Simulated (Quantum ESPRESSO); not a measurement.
# CoO (Fm-3m) in Quantum ESPRESSO: a series of runs

Runs on CoO. Level: PBEsol. Tasks: single point, equation of state.

Everything below comes from runs of Quantum ESPRESSO 7.5. Logs are shortened: lines on timing, memory, paths and dates and some standing lists are left out, and cuts for length are marked.

## (1) Starting point

The structure is cubic, space group Fm-3m (No. 225). Conventional cell: a = 4.263 Å, b = 4.263 Å, c = 4.263 Å, α = 90.00°, β = 90.00°, γ = 90.00°. Co (site symmetry m-3m) has 6 O at 2.13 Å as nearest neighbours. O (site symmetry m-3m) has 6 Co at 2.13 Å as nearest neighbours.

## (2) Single point, PBEsol, collinear spin, ferromagnetic start, 9.10 Å³/atom

pw.in reads:

```
&CONTROL
  calculation = 'scf'
  prefix = 'pwscf'
  outdir = './tmp'
  pseudo_dir = './pseudo'
  tprnfor = .true.
  tstress = .true.
  disk_io = 'nowf'
/
&SYSTEM
  ibrav = 0
  nat = 2
  ntyp = 2
  ecutwfc = 96
  nbnd = 21
  occupations = 'smearing'
  smearing = 'fd'
  degauss = 0.00367493
  nspin = 2
  starting_magnetization(1) = 0.1176
  starting_magnetization(2) = 0
/
&ELECTRONS
  conv_thr = 4d-10
  electron_maxstep = 120
  mixing_beta = 0.3
/
ATOMIC_SPECIES
Co    58.9332 Co.upf
O     15.9990 O.upf
CELL_PARAMETERS angstrom
   0.0000000000    2.0879877907    2.0879877907
   2.0879877907    0.0000000000    2.0879877907
   2.0879877907    2.0879877907    0.0000000000
ATOMIC_POSITIONS crystal
Co     0.0000000000    0.0000000000    0.0000000000
O      0.5000000000    0.5000000000    0.5000000000
K_POINTS automatic
11 11 11 0 0 0
```

Potentials or basis: PseudoDojo 0.4.1 SR PBEsol standard.

Run with:

```bash
OMP_NUM_THREADS=1 pw.x -in pw.in > pw.out
```

pw.out:

```text
This program is part of the open-source Quantum ESPRESSO suite
     for quantum simulation of materials; please cite
[... 9 lines left out ...]
     --------------------
     sticks:   dense  smooth     PW     G-vecs:    dense   smooth      PW
     Sum         823     823    253                15593    15593    2685

     Using Slab Decomposition

     bravais-lattice index     =            0
     lattice parameter (alat)  =       5.5801  a.u.
     unit-cell volume          =     122.8600 (a.u.)^3
     number of atoms/cell      =            2
     number of atomic types    =            2
     number of electrons       =        23.00
     number of Kohn-Sham states=           21
     kinetic-energy cutoff     =      96.0000  Ry
     charge density cutoff     =     384.0000  Ry
     scf convergence threshold =      4.0E-10
     mixing beta               =       0.3000
     number of iterations used =            8  plain     mixing
     Exchange-correlation= PBESOL
                           (   1   4  10   8   0   0   0)

     celldm(1)=   5.580098  celldm(2)=   0.000000  celldm(3)=   0.000000
     celldm(4)=   0.000000  celldm(5)=   0.000000  celldm(6)=   0.000000

     crystal axes: (cart. coord. in units of alat)
               a(1) = (   0.000000   0.707107   0.707107 )
               a(2) = (   0.707107   0.000000   0.707107 )
               a(3) = (   0.707107   0.707107   0.000000 )

     reciprocal axes: (cart. coord. in units 2 pi/alat)
               b(1) = ( -0.707107  0.707107  0.707107 )
               b(2) = (  0.707107 -0.707107  0.707107 )
               b(3) = (  0.707107  0.707107 -0.707107 )

     PseudoPot. # 1 for Co read from file:
     Co.upf
     Pseudo is Norm-conserving + core correction, Zval = 17.0
     Generated using ONCVPSP code by D. R. Hamann
     Using radial grid of 1388 points,  6 beta functions with:
                l(1) =   0
                l(2) =   0
                l(3) =   1
                l(4) =   1
                l(5) =   2
                l(6) =   2

     PseudoPot. # 2 for O  read from file:
     O.upf
     Pseudo is Norm-conserving + core correction, Zval =  6.0
     Generated using ONCVPSP code by D. R. Hamann
     Using radial grid of  936 points,  5 beta functions with:
                l(1) =   0
                l(2) =   0
                l(3) =   1
                l(4) =   1
                l(5) =   2

     atomic species   valence    mass     pseudopotential
     Co               17.00    58.93320     Co( 1.00)
     O                 6.00    15.99900     O ( 1.00)

     Starting magnetic structure
     atomic species   magnetization
     Co              0.118
     O               0.000

     48 Sym. Ops., with inversion, found

   Cartesian axes

     site n.     atom                  positions (alat units)
         1        Co     tau(   1) = (   0.0000000   0.0000000   0.0000000  )
         2        O      tau(   2) = (   0.7071068   0.7071068   0.7071068  )

     number of k points=    56  Fermi-Dirac smearing, width (Ry)=  0.0037
                       cart. coord. in units 2pi/alat
        k(    1) = (   0.0000000   0.0000000   0.0000000), wk =   0.0007513
        k(    2) = (   0.0642824   0.0642824  -0.0642824), wk =   0.0060105
        k(    3) = (   0.1285649   0.1285649  -0.1285649), wk =   0.0060105
        k(    4) = (   0.1928473   0.1928473  -0.1928473), wk =   0.0060105
        k(    5) = (   0.2571297   0.2571297  -0.2571297), wk =   0.0060105
        k(    6) = (   0.3214122   0.3214122  -0.3214122), wk =   0.0060105
[... 48 lines left out ...]
        k(   55) = (  -0.0642824  -0.4499770   0.7071068), wk =   0.0180316
        k(   56) = (   0.0000000  -0.3856946   0.6428243), wk =   0.0180316

     Dense  grid:    15593 G-vectors     FFT dimensions: (  36,  36,  36)

     Generating pointlists ...
     new r_m :   0.2917 (alat units)  1.6276 (a.u.) for type    1
     new r_m :   0.2917 (alat units)  1.6276 (a.u.) for type    2

     Initial potential from superposition of free atoms

     starting charge      22.9997, renormalised to      23.0000
     Starting wfcs are   14 randomized atomic wfcs +    7 random wfcs

     Self-consistent Calculation

     iteration #  1     ecut=    96.00 Ry     beta= 0.30
     Davidson diagonalization with overlap
     ethr =  1.00E-02,  avg # of iterations =  5.5

     Threshold (ethr) on eigenvalues was too large:
     Diagonalizing with lowered threshold

     Davidson diagonalization with overlap
     ethr =  6.77E-04,  avg # of iterations =  1.5

     total energy              =    -338.51203279 Ry
     estimated scf accuracy    <       0.15603701 Ry

     total magnetization       =     2.31 Bohr mag/cell
     absolute magnetization    =     2.31 Bohr mag/cell

     iteration #  2     ecut=    96.00 Ry     beta= 0.30
     Davidson diagonalization with overlap
     ethr =  6.78E-04,  avg # of iterations =  1.4

[... 27 lines left out ...]
     Davidson diagonalization with overlap
     ethr =  1.68E-05,  avg # of iterations =  2.2

     total energy              =    -338.53737886 Ry
     estimated scf accuracy    <       0.00222546 Ry

     total magnetization       =     2.54 Bohr mag/cell
     absolute magnetization    =     2.55 Bohr mag/cell

     iteration #  6     ecut=    96.00 Ry     beta= 0.30
     Davidson diagonalization with overlap
     ethr =  9.68E-06,  avg # of iterations =  1.1

     total energy              =    -338.53452852 Ry
     estimated scf accuracy    <       0.00400589 Ry

     total magnetization       =     2.47 Bohr mag/cell
     absolute magnetization    =     2.47 Bohr mag/cell

     iteration #  7     ecut=    96.00 Ry     beta= 0.30
     Davidson diagonalization with overlap
     ethr =  9.68E-06,  avg # of iterations =  2.0

     total energy              =    -338.54054159 Ry
     estimated scf accuracy    <       0.00010497 Ry

     total magnetization       =     2.89 Bohr mag/cell
     absolute magnetization    =     2.90 Bohr mag/cell

     iteration #  8     ecut=    96.00 Ry     beta= 0.30
     Davidson diagonalization with overlap
     ethr =  4.56E-07,  avg # of iterations =  2.2

     total energy              =    -338.54097845 Ry
     estimated scf accuracy    <       0.00047686 Ry

     total magnetization       =     2.81 Bohr mag/cell
     absolute magnetization    =     2.82 Bohr mag/cell

     iteration #  9     ecut=    96.00 Ry     beta= 0.30
     Davidson diagonalization with overlap
     ethr =  4.56E-07,  avg # of iterations =  2.0

     total energy              =    -338.54096476 Ry
     estimated scf accuracy    <       0.00011711 Ry

     total magnetization       =     2.84 Bohr mag/cell
     absolute magnetization    =     2.85 Bohr mag/cell

     iteration # 10     ecut=    96.00 Ry     beta= 0.30
     Davidson diagonalization with overlap
     ethr =  4.56E-07,  avg # of iterations =  2.0

     total energy              =    -338.54108259 Ry
     estimated scf accuracy    <       0.00002435 Ry

     total magnetization       =     2.88 Bohr mag/cell
     absolute magnetization    =     2.90 Bohr mag/cell

     iteration # 11     ecut=    96.00 Ry     beta= 0.30
     Davidson diagonalization with overlap
     ethr =  1.06E-07,  avg # of iterations =  1.0

     total energy              =    -338.54108527 Ry
     estimated scf accuracy    <       0.00000561 Ry

     total magnetization       =     2.87 Bohr mag/cell
     absolute magnetization    =     2.89 Bohr mag/cell

     iteration # 12     ecut=    96.00 Ry     beta= 0.30
     Davidson diagonalization with overlap
     ethr =  2.44E-08,  avg # of iterations =  2.0

     total energy              =    -338.54108807 Ry
     estimated scf accuracy    <       0.00000038 Ry

     total magnetization       =     2.87 Bohr mag/cell
     absolute magnetization    =     2.88 Bohr mag/cell

     iteration # 13     ecut=    96.00 Ry     beta= 0.30
     Davidson diagonalization with overlap
     ethr =  1.66E-09,  avg # of iterations =  2.0

     total energy              =    -338.54108863 Ry
     estimated scf accuracy    <       0.00000027 Ry

     total magnetization       =     2.87 Bohr mag/cell
     absolute magnetization    =     2.89 Bohr mag/cell

     iteration # 14     ecut=    96.00 Ry     beta= 0.30
     Davidson diagonalization with overlap
     ethr =  1.15E-09,  avg # of iterations =  1.0

     total energy              =    -338.54108866 Ry
     estimated scf accuracy    <       0.00000006 Ry

     total magnetization       =     2.87 Bohr mag/cell
     absolute magnetization    =     2.89 Bohr mag/cell

     iteration # 15     ecut=    96.00 Ry     beta= 0.30
     Davidson diagonalization with overlap
     ethr =  2.44E-10,  avg # of iterations =  1.0

     total energy              =    -338.54108867 Ry
     estimated scf accuracy    <       0.00000002 Ry

     total magnetization       =     2.87 Bohr mag/cell
     absolute magnetization    =     2.89 Bohr mag/cell

     iteration # 16     ecut=    96.00 Ry     beta= 0.30
     Davidson diagonalization with overlap
     ethr =  7.95E-11,  avg # of iterations =  1.9

     Magnetic moment per site  (integrated on atomic sphere of radius R)
     atom   1 (R=0.292)  charge= 14.5536  magn=  2.4223
     atom   2 (R=0.292)  charge=  5.6945  magn=  0.3295

     End of self-consistent calculation

     Number of k-points >= 100: set verbosity='high' to print the bands.

     the Fermi energy is    15.2926 ev

!    total energy              =    -338.54108868 Ry
     estimated scf accuracy    <          6.4E-11 Ry
     smearing contrib. (-TS)   =      -0.00226763 Ry
     internal energy E=F+TS    =    -338.53882105 Ry

     The total energy is F=E-TS. E is the sum of the following terms:
     one-electron contribution =    -146.16627016 Ry
     hartree contribution      =      88.56080085 Ry
     xc contribution           =     -63.94082823 Ry
     ewald contribution        =    -216.99252351 Ry

     total magnetization       =     2.87 Bohr mag/cell
     absolute magnetization    =     2.89 Bohr mag/cell

     convergence has been achieved in  16 iterations

     Forces acting on atoms (cartesian axes, Ry/au):

     atom    1 type  1   force =     0.00000000    0.00000000    0.00000000
     atom    2 type  2   force =     0.00000000    0.00000000    0.00000000

     Total force =     0.000000     Total SCF correction =     0.000000

     Computing stress (Cartesian axis) and pressure

          total   stress  (Ry/bohr**3)                   (kbar)     P=       -6.15
  -0.00004178   0.00000000   0.00000000           -6.15        0.00        0.00
   0.00000000  -0.00004178   0.00000000            0.00       -6.15        0.00
   0.00000000   0.00000000  -0.00004178            0.00        0.00       -6.15

=------------------------------------------------------------------------------=
   JOB DONE.
=------------------------------------------------------------------------------=
```

Wall time 1.8 min (1 thread of Arm Neoverse V1, shared host); peak memory 0.12 GiB.

Results:

* Free energy: -4606.0862 eV
* Pressure: -0.6 GPa
* Band gap on the k mesh: none (metal or under the smearing width)
* Net moment: 2.87 μB per cell
* Absolute moment: 2.89 μB per cell
* Site moments: Co +2.42; O +0.33 μB
* Valence electrons inside the program's atomic spheres: Co 14.55; O 5.69

Caveat: a cell with one magnetic atom can't hold antiferromagnetic order, which such compounds often take; semilocal functionals often make such compounds metallic where correlation or magnetic order opens a gap, which also shifts bond lengths.

## (3) Single point, PBEsol, collinear spin, ferromagnetic start, 9.30 Å³/atom

Edit pw.in of step 2 so:

```diff
@@ -31,5 +31,5 @@
 CELL_PARAMETERS angstrom
-   0.0000000000    2.0879877907    2.0879877907
-   2.0879877907    0.0000000000    2.0879877907
-   2.0879877907    2.0879877907    0.0000000000
+   0.0000000000    2.1026924146    2.1026924146
+   2.1026924146    0.0000000000    2.1026924146
+   2.1026924146    2.1026924146    0.0000000000
 ATOMIC_POSITIONS crystal
```

Potentials or basis: PseudoDojo 0.4.1 SR PBEsol standard.

Run with:

```bash
OMP_NUM_THREADS=1 pw.x -in pw.in > pw.out
```

It took 1.8 min on 1 thread of Arm Neoverse V1, shared host; peak memory 0.12 GiB.

The run converged. Its results:

```
Free energy                                           : -4606.0802 eV
Pressure                                              : -4.4 GPa
Band gap on the k mesh                                : none (metal or under the smearing width)
Net moment                                            : 2.92 μB per cell
Absolute moment                                       : 2.94 μB per cell
Site moments                                          : Co +2.47; O +0.34 μB
Valence electrons inside the program's atomic spheres : Co 14.57; O 5.71
```

Caveat: a cell with one magnetic atom can't hold antiferromagnetic order, which such compounds often take; semilocal functionals often make such compounds metallic where correlation or magnetic order opens a gap, which also shifts bond lengths.

## (4) Single point, PBEsol, collinear spin, ferromagnetic start, 9.49 Å³/atom

Edit pw.in of step 3 so:

```diff
@@ -31,5 +31,5 @@
 CELL_PARAMETERS angstrom
-   0.0000000000    2.1026924146    2.1026924146
-   2.1026924146    0.0000000000    2.1026924146
-   2.1026924146    2.1026924146    0.0000000000
+   0.0000000000    2.1171941998    2.1171941998
+   2.1171941998    0.0000000000    2.1171941998
+   2.1171941998    2.1171941998    0.0000000000
 ATOMIC_POSITIONS crystal
```

Run with:

```bash
OMP_NUM_THREADS=1 pw.x -in pw.in > pw.out
```

Wall time 1.8 min (1 thread of Arm Neoverse V1, shared host); peak memory 0.12 GiB.

The run converged. Its results:

```
Free energy                                           : -4606.0656 eV
Pressure                                              : -7.8 GPa
Band gap on the k mesh                                : none (metal or under the smearing width)
Net moment                                            : 2.96 μB per cell
Absolute moment                                       : 2.98 μB per cell
Site moments                                          : Co +2.50; O +0.35 μB
Valence electrons inside the program's atomic spheres : Co 14.59; O 5.73
```

Caveat: a cell with one magnetic atom can't hold antiferromagnetic order, which such compounds often take; semilocal functionals often make such compounds metallic where correlation or magnetic order opens a gap, which also shifts bond lengths.

## (5) Single point, PBEsol, collinear spin, ferromagnetic start, 9.68 Å³/atom

Edit pw.in of step 4 so:

```diff
@@ -31,5 +31,5 @@
 CELL_PARAMETERS angstrom
-   0.0000000000    2.1171941998    2.1171941998
-   2.1171941998    0.0000000000    2.1171941998
-   2.1171941998    2.1171941998    0.0000000000
+   0.0000000000    2.1315000000    2.1315000000
+   2.1315000000    0.0000000000    2.1315000000
+   2.1315000000    2.1315000000    0.0000000000
 ATOMIC_POSITIONS crystal
```

Run with:

```bash
OMP_NUM_THREADS=1 pw.x -in pw.in > pw.out
```

It took 1.7 min on 1 thread of Arm Neoverse V1, shared host; peak memory 0.12 GiB.

It converged, with:

| Item | Value |
| --- | --- |
| Free energy | -4606.0429 eV |
| Pressure | -11.1 GPa |
| Band gap on the k mesh | none (metal or under the smearing width) |
| Net moment | 2.98 μB per cell |
| Absolute moment | 3.00 μB per cell |
| Site moments | Co +2.52; O +0.36 μB |
| Valence electrons inside the program's atomic spheres | Co 14.61; O 5.75 |

Caveat: a cell with one magnetic atom can't hold antiferromagnetic order, which such compounds often take; semilocal functionals often make such compounds metallic where correlation or magnetic order opens a gap, which also shifts bond lengths.

## (6) Single point, PBEsol, collinear spin, ferromagnetic start, 9.88 Å³/atom

Edit pw.in of step 5 so:

```diff
@@ -31,5 +31,5 @@
 CELL_PARAMETERS angstrom
-   0.0000000000    2.1315000000    2.1315000000
-   2.1315000000    0.0000000000    2.1315000000
-   2.1315000000    2.1315000000    0.0000000000
+   0.0000000000    2.1456163054    2.1456163054
+   2.1456163054    0.0000000000    2.1456163054
+   2.1456163054    2.1456163054    0.0000000000
 ATOMIC_POSITIONS crystal
```

Potentials or basis: PseudoDojo 0.4.1 SR PBEsol standard.

Run with:

```bash
OMP_NUM_THREADS=1 pw.x -in pw.in > pw.out
```

It took 99 s on 1 thread of Arm Neoverse V1, shared host; peak memory 0.13 GiB.

It converged, with:

| Property | Result |
| --- | --- |
| Free energy | -4606.0125 eV |
| Pressure | -14.1 GPa |
| Band gap on the k mesh | none (metal or under the smearing width) |
| Net moment | 2.99 μB per cell |
| Absolute moment | 3.01 μB per cell |
| Site moments | Co +2.53; O +0.36 μB |
| Valence electrons inside the program's atomic spheres | Co 14.63; O 5.76 |

Caveat: a cell with one magnetic atom can't hold antiferromagnetic order, which such compounds often take; semilocal functionals often make such compounds metallic where correlation or magnetic order opens a gap, which also shifts bond lengths.

## (7) Single point, PBEsol, collinear spin, ferromagnetic start, 10.07 Å³/atom

Edit pw.in of step 6 so:

```diff
@@ -31,5 +31,5 @@
 CELL_PARAMETERS angstrom
-   0.0000000000    2.1456163054    2.1456163054
-   2.1456163054    0.0000000000    2.1456163054
-   2.1456163054    2.1456163054    0.0000000000
+   0.0000000000    2.1595492692    2.1595492692
+   2.1595492692    0.0000000000    2.1595492692
+   2.1595492692    2.1595492692    0.0000000000
 ATOMIC_POSITIONS crystal
```

Run with:

```bash
OMP_NUM_THREADS=1 pw.x -in pw.in > pw.out
```

It took 94 s on 1 thread of Arm Neoverse V1, shared host; peak memory 0.13 GiB.

It converged, with:

```
Free energy                                           : -4605.9752 eV
Pressure                                              : -16.8 GPa
Band gap on the k mesh                                : none (metal or under the smearing width)
Net moment                                            : 3.00 μB per cell
Absolute moment                                       : 3.02 μB per cell
Site moments                                          : Co +2.54; O +0.36 μB
Valence electrons inside the program's atomic spheres : Co 14.65; O 5.78
```

Caveat: a cell with one magnetic atom can't hold antiferromagnetic order, which such compounds often take; semilocal functionals often make such compounds metallic where correlation or magnetic order opens a gap, which also shifts bond lengths.

## (8) Single point, PBEsol, collinear spin, ferromagnetic start, 10.27 Å³/atom

Edit pw.in of step 7 so:

```diff
@@ -31,5 +31,5 @@
 CELL_PARAMETERS angstrom
-   0.0000000000    2.1595492692    2.1595492692
-   2.1595492692    0.0000000000    2.1595492692
-   2.1595492692    2.1595492692    0.0000000000
+   0.0000000000    2.1733047310    2.1733047310
+   2.1733047310    0.0000000000    2.1733047310
+   2.1733047310    2.1733047310    0.0000000000
 ATOMIC_POSITIONS crystal
```

Run with:

```bash
OMP_NUM_THREADS=1 pw.x -in pw.in > pw.out
```

It took 1.7 min on 1 thread of Arm Neoverse V1, shared host; peak memory 0.13 GiB.

The run converged. Its results:

```
Free energy                                           : -4605.9316 eV
Pressure                                              : -19.3 GPa
Band gap on the k mesh                                : none (metal or under the smearing width)
Net moment                                            : 3.00 μB per cell
Absolute moment                                       : 3.02 μB per cell
Site moments                                          : Co +2.54; O +0.35 μB
Valence electrons inside the program's atomic spheres : Co 14.67; O 5.79
```

Caveat: a cell with one magnetic atom can't hold antiferromagnetic order, which such compounds often take; semilocal functionals often make such compounds metallic where correlation or magnetic order opens a gap, which also shifts bond lengths.

## (9) Equation of state, PBEsol, collinear spin, ferromagnetic start

Potentials or basis: PseudoDojo 0.4.1 SR PBEsol standard.

This step only gathers the single runs of the series.

Results:

```
Equilibrium volume : 9.08 Å³/atom (rough: see the caveat)
Bulk modulus       : 187 GPa (rough)
```

Energy against volume, from the lowest point:
```csv
volume (Å³/atom),energy (meV/atom)
9.103,0.00
9.297,2.97
9.490,10.27
9.684,21.65
9.878,36.83
10.071,55.49
10.265,77.27
```

Caveat: the fit is doubtful: noisy points or a state that changes with volume; the minimum lies near or beyond the end of the volumes run.
